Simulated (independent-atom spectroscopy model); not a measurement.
# Data sheet for Hg₂SO₄ from an independent-atom model

Density 7.109 g/cm³ (from a cell in the Crystallography Open Database); formula mass 497 g/mol; mass fractions Hg 80.7 %, S 6.4 %, O 12.9 %.

**Photoelectron survey.** Peak areas are calculated for a homogeneous solid (computed cross sections, dipole angular factors, TPP-2M paths, tabulated binding energies of the elements, no chemical shifts). The TPP-2M gap parameter is set to 0, which shortens the paths if the solid is an insulator. At this photon energy non-dipole terms are ignored and TPP-2M is extrapolated. Listed are full shells bound by more than 14 eV, with kinetic energy above 150 eV and area above 1 % of the strongest (a doublet is listed only if both partners pass the cuts on binding and kinetic energy, and then whole if its stronger partner passes 1 %); Auger lines and the 2s levels of N, O and F are left out, and shallow levels are bands in real solids.

Conditions: photon energy 5414.7 eV, 54.7° between source and analyser.

```
binding energy (eV)  assignment  relative intensity
               64.5    Hg 5p3/2                 5.0
               83.1    Hg 5p1/2                 2.8
               99.9    Hg 4f7/2                 5.0
              104.0    Hg 4f5/2                 4.1
              127.0       Hg 5s                 2.6
              230.9        S 2s                 1.4
              358.8    Hg 4d5/2                26.7
              378.2    Hg 4d3/2                19.9
              532.0        O 1s                 5.7
              576.6    Hg 4p3/2                26.2
              680.2    Hg 4p1/2                13.5
              802.2       Hg 4s                10.7
             2295.0    Hg 3d5/2               100.0
             2385.0    Hg 3d3/2                72.3
             2472.0        S 1s                14.0
             2847.0    Hg 3p3/2                65.3
             3279.0    Hg 3p1/2                27.5
             3562.0       Hg 3s                16.9
```

**Photon attenuation.** Computed as the mass-weighted sum of elemental attenuation coefficients from the Elam tables.

| hν (keV) | μ/ρ (cm²/g) | half-value layer (mm) | photo (%) | coherent (%) | incoherent (%) |
| --- | --- | --- | --- | --- | --- |
| 1.94 | 1143 | 0.000853 | 99.2 | 0.8 | 0.0 |
| 5 | 582.9 | 0.00167 | 98.8 | 1.1 | 0.0 |
| 9.71 | 110.4 | 0.00883 | 96.2 | 3.7 | 0.1 |
| 15 | 136.8 | 0.00713 | 98.0 | 1.9 | 0.1 |
| 20 | 66.09 | 0.0148 | 97.1 | 2.8 | 0.1 |
| 80 | 1.861 | 0.524 | 81.0 | 13.1 | 5.9 |
| 100 | 4.291 | 0.227 | 93.6 | 3.9 | 2.5 |
| 200 | 0.7872 | 1.24 | 81.5 | 6.2 | 12.3 |
| 295 | 0.3412 | 2.86 | 67.6 | 7.1 | 25.3 |
| 511 | 0.1383 | 7.05 | 42.5 | 6.2 | 51.3 |

**Electron-excited X-ray lines.** Calculated thin-foil intensities (RBEB ionisation, xraylib yields and rates) for an ideal detector. Only a fixed set of main lines is modelled (Kα, Kβ; from Sc Lℓ, Lη, Lα, Lβ1-4,6,15, Lγ1-3; from Gd Mα and Mβ, which are rough), and Siegbahn partners within 80 eV are merged at their weighted mean. Lines under 0.5 % are left out.

Conditions: 80 keV beam, spectrum up to 20 keV.

Peaks as energy (keV) (assignment, relative intensity): 0.525 (O Kα1,2, 70.4), 2.195 (Hg Mα1,2, 100.0), 2.281 (Hg Mβ, 53.2), 2.307 (S Kα1,2, 29.8), 2.464 (S Kβ1,3, 1.8), 8.722 (Hg Lℓ, 2.6), 9.899 (Hg Lα2, 5.2), 9.989 (Hg Lα1, 46.0), 11.481 (Hg Lβ6, 0.64), 11.561 (Hg Lβ4, 2.2), 11.824 (Hg Lβ1, 17.5), 11.923 (Hg Lβ2,15, 9.6), 11.992 (Hg Lβ3, 2.5), 13.830 (Hg Lγ1, 3.5), 14.158 (Hg Lγ2, 0.57), 14.262 (Hg Lγ3, 0.70).

**X-ray optical constants.** Computed refractive index n = 1 − δ + iβ (Henke tables, independent atoms, no near-edge structure). The attenuation length counts photoabsorption alone, and no critical angle is given where β exceeds 0.3 δ.

```csv
hν (eV),δ,β,attenuation length (μm),critical angle (°)
91.84,4.834e-02,2.744e-02,0.0391,–
94.9,4.573e-02,2.465e-02,0.0422,–
524.9,1.991e-03,1.471e-03,0.128,–
929.7,1.009e-03,4.406e-04,0.241,–
3440,9.288e-05,2.935e-05,0.977,–
4510.8,5.796e-05,1.204e-05,1.82,0.617
7060,2.401e-05,2.464e-06,5.67,0.397
9251.7,1.381e-05,9.341e-07,11.4,0.301
19000,3.375e-06,2.708e-07,19.2,0.149
22162.9,2.498e-06,1.555e-07,28.6,0.128
```

The total electron density is 1.79 per Å³.
